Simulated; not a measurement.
# SiRu: the cost of one run

Method: DFT r2SCAN, scalar-relativistic, plane waves, PAW.

1 further run of the same task is left out (set aside as unsound or not needed).

## (1) The structure to begin with

The structure is cubic, space group Pm-3m (No. 221). Conventional cell: a = 2.913 Å, b = 2.913 Å, c = 2.913 Å, α = 90.00°, β = 90.00°, γ = 90.00°. Si (site symmetry m-3m) is surrounded by 8 Ru at 2.52 Å. Ru (site symmetry m-3m) is surrounded by 8 Si at 2.52 Å.

Coordinates:

```cif
data_structure
_symmetry_space_group_name_H-M 'P 1'
_symmetry_Int_Tables_number 1
_cell_length_a 2.9130
_cell_length_b 2.9130
_cell_length_c 2.9130
_cell_angle_alpha 90.000
_cell_angle_beta 90.000
_cell_angle_gamma 90.000
_cell_volume 24.72
loop_
_atom_site_label
_atom_site_type_symbol
_atom_site_fract_x
_atom_site_fract_y
_atom_site_fract_z
_atom_site_occupancy
Si1 Si 0.50000 0.50000 0.50000 1
Ru1 Ru 0.00000 0.00000 0.00000 1
```

It goes back to an entry of the Materials Project, which need not be the stable form.

This cell was relaxed beforehand with the same method: volume 12.36 Å³/atom, gap on the mesh none (metal).

## (2) Static run: bands, density of states and charges

Contents of input.yaml:

```yaml
crystal:
  lattice:
    - [2.9130404783, 0.0, 0.0]
    - [0.0, 2.9130404783, 0.0]
    - [0.0, 0.0, 2.9130404783]
  atoms:
    - { symbol: Si, position: [0.5, 0.5, 0.5] }
    - { symbol: Ru, position: [0.0, 0.0, 0.0] }
basis:
  ecutwfc: 500
kpoints:
  mp_grid: { grid: [14, 14, 14] }
  band_path:
    path:
      - [[0.0, 0.0, 0.0], [0.0, 0.5, 0.0], [0.5, 0.5, 0.0], [0.0, 0.0, 0.0], [0.5, 0.5, 0.5], [0.0, 0.5, 0.0]]
      - [[0.5, 0.5, 0.5], [0.5, 0.5, 0.0]]
    npoints: 14
hamiltonian:
  xc: r2scan
scf:
  occupations: { method: gaussian, width: 0.1 }
  n_extra_bands: 6
output:
  forces: true
  stress: true
  eigenvalues: true
  populations: true
  dos: { projected: true, de: 0.02, nscf_kmesh: { grid: [21, 21, 21] } }
  bader: true
  write_density: true
  write_potential: true
  elf: true
  volumetric_format: npy
```

Run with:

```
$ dft run input.yaml --threads 1 --pin off --max-ram 2560MiB --backend cpu --events-out ev --progress --plain --runs-dir out
```

**Question.** How long does this run take on 1 thread of Intel Xeon Platinum 8259CL at 2.50GHz (Skylake/Cascade Lake), shared host, and how much memory does it need?

About 38 s, with a peak of 0.54 GiB.
